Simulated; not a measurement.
La₂HfO₅, space group Cmcm, a conversion between chain and input file

Program: an electronic-structure code, Python API.

Contents of `input.yaml`:
```yaml
crystal:
  lattice:
    - [2.114135, -6.009399, 0.0]
    - [2.114135, 6.009399, 0.0]
    - [0.0, 0.0, 11.19527]
  atoms:
    - { symbol: La, position: [0.86159, 0.13841, 0.071465] }
    - { symbol: La, position: [0.86159, 0.13841, 0.428535] }
    - { symbol: La, position: [0.13841, 0.86159, 0.571465] }
    - { symbol: La, position: [0.13841, 0.86159, 0.928535] }
    - { symbol: Hf, position: [0.82958, 0.17042, 0.75] }
    - { symbol: Hf, position: [0.17042, 0.82958, 0.25] }
    - { symbol: O, position: [0.949092, 0.050908, 0.620442] }
    - { symbol: O, position: [0.71719, 0.28281, 0.902802] }
    - { symbol: O, position: [0.949092, 0.050908, 0.879558] }
    - { symbol: O, position: [0.71719, 0.28281, 0.597198] }
    - { symbol: O, position: [0.716991, 0.283009, 0.25] }
    - { symbol: O, position: [0.283009, 0.716991, 0.75] }
    - { symbol: O, position: [0.050908, 0.949092, 0.120442] }
    - { symbol: O, position: [0.050908, 0.949092, 0.379558] }
    - { symbol: O, position: [0.28281, 0.71719, 0.097198] }
    - { symbol: O, position: [0.28281, 0.71719, 0.402802] }
kpoints:
  mp_grid: { grid: [4, 4, 2] }
hamiltonian:
  xc: pbesol
scf:
  occupations: { method: fixed }
basis:
  ecutwfc: 470
output:
  forces: true
elastic:
  mode: relaxed_ion
```

The script, `convert_la2hfo5.py`:
```python
import dft as az

base = az.Calculation.from_yaml("input.yaml")
print(base.to_python())
```

```console
$ python convert_la2hfo5.py
(
    az.Lattice.of(((2.114135, -6.009399, 0.0), (2.114135, 6.009399, 0.0), (0.0, 0.0, 11.19527)))
    .atom("La", (0.86159, 0.13841, 0.071465))
    .atom("La", (0.86159, 0.13841, 0.428535))
    .atom("La", (0.13841, 0.86159, 0.571465))
    .atom("La", (0.13841, 0.86159, 0.928535))
    .atom("Hf", (0.82958, 0.17042, 0.75))
    .atom("Hf", (0.17042, 0.82958, 0.25))
    .atom("O", (0.949092, 0.050908, 0.620442))
    .atom("O", (0.71719, 0.28281, 0.902802))
    .atom("O", (0.949092, 0.050908, 0.879558))
    .atom("O", (0.71719, 0.28281, 0.597198))
    .atom("O", (0.716991, 0.283009, 0.25))
    .atom("O", (0.283009, 0.716991, 0.75))
    .atom("O", (0.050908, 0.949092, 0.120442))
    .atom("O", (0.050908, 0.949092, 0.379558))
    .atom("O", (0.28281, 0.71719, 0.097198))
    .atom("O", (0.28281, 0.71719, 0.402802))
    .calculation()
    .basis(cutoff=470.0)
    .kpoints(4, 4, 2)
    .functional("pbesol")
    .occupations(method="fixed")
    .elastic(mode="relaxed_ion")
    .forces()
)
```

The input is only written out: it wasn't run, and its settings aren't tested. The structure comes from a database and needn't be a stable phase.

Run time: the run behind this (16 atoms in its input) took 0.3 s of wall time on one thread of Arm Neoverse V2. The host was shared with other jobs. The program was a development build.
